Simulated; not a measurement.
# SiO2: gradients and densities at the nuclei

Aim: the electric field gradients, contact densities and, where there is spin, contact fields at the nuclei of SiO2, and how far they depend on positions and on the level of theory. The cell is a computed entry of the Materials Project. Planned: a single point, then r2SCAN, then a check of algorithm.

Computed with an electronic-structure code (DFT, PBE, plane-wave PAW, default files, scalar-relativistic, as far as a step names no other, unless a step's input says otherwise).

## (1) The structure to begin with

Symmetry: P2_1, No. 4, monoclinic system. The conventional cell has a = 5.187 Å, b = 8.465 Å, c = 5.227 Å, α = 90.00°, β = 119.22°, γ = 90.00°. Around Si (site symmetry 1) lie 4 O at 1.61 to 1.62 Å. O (site symmetry 1) has 2 Si at 1.62 Å as nearest neighbours. O (site symmetry 1) is surrounded by 2 Si at 1.61 Å.

Structure file:

```cif
data_structure
_symmetry_space_group_name_H-M 'P2_1'
_symmetry_Int_Tables_number 4
_cell_length_a 5.1868
_cell_length_b 8.4647
_cell_length_c 5.2265
_cell_angle_alpha 90.000
_cell_angle_beta 119.216
_cell_angle_gamma 90.000
_cell_volume 200.28
loop_
_atom_site_label
_atom_site_type_symbol
_atom_site_symmetry_multiplicity
_atom_site_Wyckoff_symbol
_atom_site_fract_x
_atom_site_fract_y
_atom_site_fract_z
_atom_site_occupancy
Si1 Si 2 a 0.62242 0.93879 0.35239 1
Si2 Si 2 a 0.28910 0.06358 0.68568 1
O1 O 2 a 0.93863 0.02664 0.52906 1
O2 O 2 a 0.44082 0.01224 0.02641 1
O3 O 2 a 0.56371 0.46511 0.47624 1
O4 O 2 a 0.33352 0.25114 0.66598 1
```

## (2) First run, atoms as given

The input, input.yaml:

```yaml
crystal:
  lattice:
    - [5.186797, 0.0, 0.0]
    - [0.0, 8.464716, 0.0]
    - [-2.551056, 0.0, 4.561638]
  atoms:
    - { symbol: Si, position: [0.622418, 0.93879, 0.352393] }
    - { symbol: Si, position: [0.377582, 0.43879, 0.647607] }
    - { symbol: Si, position: [0.289101, 0.06358, 0.685681] }
    - { symbol: Si, position: [0.710899, 0.56358, 0.314319] }
    - { symbol: O, position: [0.938629, 0.026641, 0.529064] }
    - { symbol: O, position: [0.061371, 0.526641, 0.470936] }
    - { symbol: O, position: [0.440817, 0.012241, 0.026405] }
    - { symbol: O, position: [0.563709, 0.465108, 0.476241] }
    - { symbol: O, position: [0.333517, 0.251141, 0.665983] }
    - { symbol: O, position: [0.559183, 0.512241, 0.973595] }
    - { symbol: O, position: [0.436291, 0.965108, 0.523759] }
    - { symbol: O, position: [0.666483, 0.751141, 0.334017] }
kpoints:
  mp_grid: { grid: [5, 3, 5] }
scf:
  occupations: { method: fermi_dirac, width: 0.02 }
hamiltonian:
  xc: pbe
  pseudopotentials: { kind: paw }
output:
  forces: true
  stress: true
  populations: true
  efg: { quadrupole_moments_barn: { O: -0.02558 }, contact_densities: true }
```

Command:

```
dft run input.yaml --threads 1 --pin off --max-ram 2560MiB --backend cpu --events-out ev --progress --plain --runs-dir out
```

The log of the run:

```text
Warning: RAYON_NUM_THREADS=1 ignored (pool sized by the plan → 1); use --threads N
Engine: dft, x86_64-unknown-linux-gnu
Pseudopotentials: kind: paw
Pseudopotential: Si, paw, valence charge 4, recommended cutoff 420 eV (normal), Si.paw
Pseudopotential: O, paw, valence charge 6, recommended cutoff 420 eV (normal), O.paw
Functional definition: PBE
  parameter kappa = 0.804
  parameter beta = 0.06672455060314922
  exchange = pbe_x(kappa = kappa, mu = beta*pi^2/3)
  correlation = pbe_c(beta = beta)
Crystal: 12 atoms, lattice volume = 200.278 Å³
Basis set: ecut = 420 eV, 3945 PW (Γ), exchange–correlation on 72×120×72 points (8 copies of the dense FFT grid, shifted against one another)
Bands: 44, of which v1, the nominal top of the filled ones, is band 32 counted from 1 (31 counted from 0)
Symmetry: 2 space group operations
Space group: P21 (ITA 4), of the structure as read, at distance tolerance 5.9e-5 Å
k-points: 26 of 75 (time reversal used)
Non-local potential: Si, projectors of the file, l = 0: 2, l = 1: 2, l = 2: 2
Non-local potential: O, projectors of the file, l = 0: 2, l = 1: 2, l = 2: 1
PAW form: soft (Blöchl's): semilocal exchange-correlation on the pseudo side does not see the compensation charge
PAW one-centre angular grid: Si, 110 points (default); XC on 64 Gauss nodes
PAW one-centre angular grid: O, 110 points (default); XC on 64 Gauss nodes
Initial density: superposition of atomic densities (neutral atoms: chi_scale 0, normalization atom), corrected by the library's trained network
Initial wavefunctions: pseudopotential atomic-orbital guess
Functional: x = pbe(κ = 0.804, μ = 0.2195149727645171), c = pbe(β = 0.06672455060314922)
SCF iter   1: F=—  HF=-7096.291308 eV  |F-HF|=—  |Δ(HF+E_count)|=         —  Δρ=1.44e-3  dr2=2.86e-3  ethr=1.77e-3  ⟨swp⟩=7.9  Hψ=6160  notcnv=0  defer=9
preconditioner: auto → Resta (q_TF=auto, 2.256 Å⁻¹)  ε∞=2.6  [insulator: Δε(μ)=5.373 eV  Ē_g=16.352 eV  σ=0.020 eV  W_gap=1.00  n_scr=36 (ndim 8)  ℏωp=21.0 eV  f_vac=0.307  D(μ)=0.00/eV (n_scr^D=0)  ε∞_Penn≈2.6]
SCF iter   2: F=—  HF=-7096.292491 eV  |F-HF|=—  |Δ(HF+E_count)|=   1.18e-3  Δρ=4.75e-4  dr2=1.81e-4  ethr=4.47e-6  ⟨swp⟩=2.5  Hψ=2157  notcnv=0  defer=154
SCF iter   3: F=—  HF=-7096.292951 eV  |F-HF|=—  |Δ(HF+E_count)|=   4.60e-4  Δρ=2.28e-4  dr2=5.59e-5  ethr=2.83e-7  ⟨swp⟩=2.0  Hψ=1716  notcnv=0  defer=154
SCF iter   4: F=—  HF=-7096.293422 eV  |F-HF|=—  |Δ(HF+E_count)|=   4.71e-4  Δρ=2.80e-5  dr2=1.50e-6  ethr=8.73e-8  ⟨swp⟩=2.0  Hψ=1963  notcnv=0  defer=154
SCF iter   5: F=—  HF=-7096.293423 eV  |F-HF|=—  |Δ(HF+E_count)|=   1.24e-6  Δρ=1.46e-5  dr2=3.75e-7  ethr=2.34e-9  ⟨swp⟩=2.0  Hψ=1654  notcnv=0  defer=154
SCF iter   6: F=—  HF=-7096.293423 eV  |F-HF|=—  |Δ(HF+E_count)|=   4.19e-8  Δρ=8.43e-6  dr2=1.13e-7  ethr=1.56e-10  ⟨swp⟩=13.6  Hψ=6335  notcnv=0
SCF iter   7: F=-7096.293423 eV  HF=-7096.293423 eV  |F-HF|=3.49e-9  |Δ(HF+E_count)|=   3.92e-8  Δρ=1.56e-6  dr2=4.32e-9  ethr=1.56e-10  ⟨swp⟩=5.1  Hψ=4327  notcnv=0
SCF 1 converged in 7 iterations: F = -7096.293423 eV  dr2 = 4.32e-9
SCF converged after 7 iterations
Free energy (F): -7096.293423 eV
Harris-Foulkes:  -7096.293423 eV  (|F-HF|=3.49e-9)
Internal energy: -7096.293423 eV  (E = F + TS)
E sigma→0 (E₀):  -7096.293423 eV
Fermi energy:    3.021894 eV
--- Per-component energies (eV) ---
  E_band       = -426.978623
  E_kinetic    = 1607.208353
  E_local      = -5115.406723  (includes V_loc(G=0)·N_el)
  E_nonlocal   = 479.341737
  E_hartree    = 1927.247026
  E_xc         = -814.899893
  E_vxc        = -945.596427  (∫ρ·V_xc dr)
  E_paw        = -3325.560247  (= ΣΔE_a)
  E_vpaw       = -307.038396  (= ΣTr[D̂ρ^β])
  E_aug_tail   = 0.020883  (compensation charges beyond the density's cutoff)
  E_ewald      = -1854.244560
  E_smearing   = -0.000000  (= −TS)
  E_closure    = -0.000000  (closes the sum)
  Σ components = -7096.293423   (vs F -7096.293423, Δ=0.00e0)
--- Forces (eV/Å), atoms counted from 1 ---
  atom   1  Si    -0.01553932     0.00779255     0.01333861
  atom   2  Si     0.01553932     0.00779255    -0.01333861
  atom   3  Si    -0.00985788    -0.01473719    -0.00576649
  atom   4  Si     0.00985788    -0.01473719     0.00576649
  atom   5  O     -0.00507670     0.03172379     0.01073967
  atom   6  O      0.00507670     0.03172379    -0.01073967
  atom   7  O     -0.01837611     0.01903669    -0.00342929
  atom   8  O      0.00920845    -0.03757679    -0.00277368
  atom   9  O     -0.00659274    -0.00621776    -0.00837940
  atom  10  O      0.01837611     0.01903669     0.00342929
  atom  11  O     -0.00920845    -0.03757679     0.00277368
  atom  12  O      0.00659274    -0.00621776     0.00837940
  max |Σ_I F_I| component: 4.26e-5 eV/Å
--- Stress (GPa, compression-positive) ---
        0.053564       0.000000       0.028414
        0.000000       0.171094       0.000000
        0.028411       0.000000       0.086518
  P = ⅓ Tr σ = 0.1037 GPa (1.037 kbar)
--- PAW observables at the nuclei: V_zz in 10²¹ V/m², potentials from the cell's mean, atoms counted from 1 ---
  atom   1  Si V_zz =    +0.234628   η = 0.1571   by run symmetry: allowed
            electrostatic potential = -1352.058798 V   contact ρ = 12800.374990 e/Å³
  atom   2  Si V_zz =    +0.234628   η = 0.1571   by run symmetry: allowed
            electrostatic potential = -1352.058798 V   contact ρ = 12800.374990 e/Å³
  atom   3  Si V_zz =    +0.202779   η = 0.4156   by run symmetry: allowed
            electrostatic potential = -1352.056500 V   contact ρ = 12800.378295 e/Å³
  atom   4  Si V_zz =    +0.202779   η = 0.4156   by run symmetry: allowed
            electrostatic potential = -1352.056500 V   contact ρ = 12800.378295 e/Å³
  atom   5  O  V_zz =   +10.470795   η = 0.0524   by run symmetry: allowed   C_q = -6.4764 MHz
            electrostatic potential = -616.703133 V   contact ρ = 2152.914708 e/Å³
  atom   6  O  V_zz =   +10.470795   η = 0.0524   by run symmetry: allowed   C_q = -6.4764 MHz
            electrostatic potential = -616.703133 V   contact ρ = 2152.914708 e/Å³
  atom   7  O  V_zz =   +10.636306   η = 0.0198   by run symmetry: allowed   C_q = -6.5788 MHz
            electrostatic potential = -616.696369 V   contact ρ = 2152.738697 e/Å³
  atom   8  O  V_zz =   +10.288588   η = 0.0827   by run symmetry: allowed   C_q = -6.3637 MHz
            electrostatic potential = -616.708537 V   contact ρ = 2153.096045 e/Å³
  atom   9  O  V_zz =   +10.675187   η = 0.0036   by run symmetry: allowed   C_q = -6.6028 MHz
            electrostatic potential = -616.678051 V   contact ρ = 2152.659348 e/Å³
  atom  10  O  V_zz =   +10.636306   η = 0.0198   by run symmetry: allowed   C_q = -6.5788 MHz
            electrostatic potential = -616.696369 V   contact ρ = 2152.738697 e/Å³
  atom  11  O  V_zz =   +10.288588   η = 0.0827   by run symmetry: allowed   C_q = -6.3637 MHz
            electrostatic potential = -616.708537 V   contact ρ = 2153.096045 e/Å³
  atom  12  O  V_zz =   +10.675187   η = 0.0036   by run symmetry: allowed   C_q = -6.6028 MHz
            electrostatic potential = -616.678051 V   contact ρ = 2152.659348 e/Å³
--- Band table (eV; the first three rows and the last of 26) ---
  k-point 0: bands = ["-19.0281", "-18.6172", "-17.6971", "-17.0535", "-17.0476", "-17.0387", "-17.0366", "-17.0305", "-9.6097", "-8.4733", "-6.2694", "-5.5684", "-5.5003", "-5.4795", "-5.2584", "-5.2331", "-2.6938", "-2.2411", "-2.2233", "-2.0497", "-2.0159", "-1.6899", "-1.6543", "-1.6413", "-1.6101", "-1.5719", "-0.8329", "-0.6538", "0.1188", "0.2224", "0.2850", "0.3033", "5.7018", "7.8453", "8.5341", "8.8164", "9.1690", "9.2044", "9.2158", "9.4310", "10.4014", "10.4186", "11.9285", "11.9554"]
  k-point 1: bands = ["-18.9326", "-18.5115", "-17.8236", "-17.2107", "-17.0655", "-17.0528", "-17.0423", "-17.0326", "-9.3071", "-8.1747", "-6.5995", "-5.6772", "-5.5238", "-5.3761", "-5.1564", "-5.1362", "-2.7114", "-2.3291", "-2.2296", "-2.0988", "-2.0041", "-1.9500", "-1.7704", "-1.6166", "-1.4338", "-1.3848", "-0.9441", "-0.8390", "-0.0363", "0.0247", "0.1101", "0.1417", "6.1729", "8.2991", "8.6861", "9.0557", "9.3354", "9.3609", "9.5852", "9.7867", "10.3226", "10.7245", "11.1175", "11.7300"]
  k-point 2: bands = ["-18.7000", "-18.2500", "-18.1123", "-17.5768", "-17.0774", "-17.0583", "-17.0481", "-17.0380", "-8.6367", "-7.5075", "-7.2502", "-6.1503", "-5.3800", "-5.2808", "-5.0210", "-4.9997", "-2.7361", "-2.4475", "-2.4277", "-2.2798", "-2.1268", "-1.9563", "-1.7280", "-1.5620", "-1.3183", "-1.1632", "-1.0880", "-0.9456", "-0.5047", "-0.3592", "-0.3134", "0.1424", "7.3029", "8.6524", "8.9450", "9.0588", "9.6319", "9.7663", "10.1666", "10.2568", "10.5567", "10.8876", "11.2479", "11.3631"]
  k-point 25: bands = ["-18.6869", "-18.4991", "-17.8293", "-17.5832", "-17.0649", "-17.0592", "-17.0550", "-17.0486", "-8.6557", "-8.1688", "-6.6427", "-6.1710", "-5.3429", "-5.1971", "-5.1162", "-5.0593", "-2.5913", "-2.5171", "-2.4346", "-2.3174", "-2.0444", "-1.9143", "-1.7413", "-1.6213", "-1.5319", "-1.4636", "-0.6820", "-0.5870", "-0.4632", "-0.2996", "-0.1542", "0.0047", "7.2783", "8.0043", "9.0322", "9.1909", "9.5456", "9.6195", "10.0395", "10.1691", "10.5151", "10.8714", "10.9893", "11.1666"]
--- Löwdin populations: 12 sites ---
  site symbol       q [e]
     0     Si      2.1825
     1     Si      2.1825
     2     Si      2.1823
     3     Si      2.1823
     4      O      6.8014
     5      O      6.8014
     6      O      6.8021
     7      O      6.8008
     8      O      6.8020
     9      O      6.8021
    10      O      6.8008
    11      O      6.8020
  spilling = 0.013406 (of n_electrons = 64.000000)
```

It took 15 s on 1 thread of an x86-64 CPU, shared host; peak memory 0.52 GiB.

The run ends with gap on the mesh 5.40 eV, largest force 0.039 eV/Å, pressure 0.1 GPa.

The printed gradients, by site:

| site | atoms | first shell | V_zz (10²¹ V/m²) | η | C_Q (MHz) |
| --- | --- | --- | --- | --- | --- |
| Si1 | 1, 2 | 4 O at 1.61–1.62 Å | 0.23 | 0.16 | – |
| Si3 | 3, 4 | 4 O at 1.61–1.62 Å | 0.20 | 0.42 | – |
| O5 | 5, 6 | 2 Si at 1.62 Å, angle 162° | 10.47 | 0.05 | -6.48 (¹⁷O) |
| O7 | 7, 10 | 2 Si at 1.62 Å, angle 170° | 10.64 | 0.02 | -6.58 (¹⁷O) |
| O8 | 8, 11 | 2 Si at 1.62 Å, angle 157° | 10.29 | 0.08 | -6.36 (¹⁷O) |
| O9 | 9, 12 | 2 Si at 1.61 Å, angle 180° | 10.68 | 0.00 | -6.60 (¹⁷O) |

C_Q = eQV_zz/h, which is 24.18 MHz for Q = 1 b and V_zz = 10²¹ V/m²; η = (V_xx − V_yy)/V_zz. Nuclear quadrupole moments: year-2017 set (Pyykkö). A dash under C_Q marks elements without a common quadrupolar isotope.

Direction of the V_zz axis (Cartesian unit vector):

```csv
site,atom,x,y,z
Si1,1,0.29,0.94,-0.18
Si3,3,-0.28,0.96,-0.04
O5,5,0.82,0.33,0.48
O7,7,0.01,-0.33,0.94
O8,8,0.81,0.33,-0.48
O9,9,0.17,0.98,-0.05
```

(Continued in part 2 of 3.)
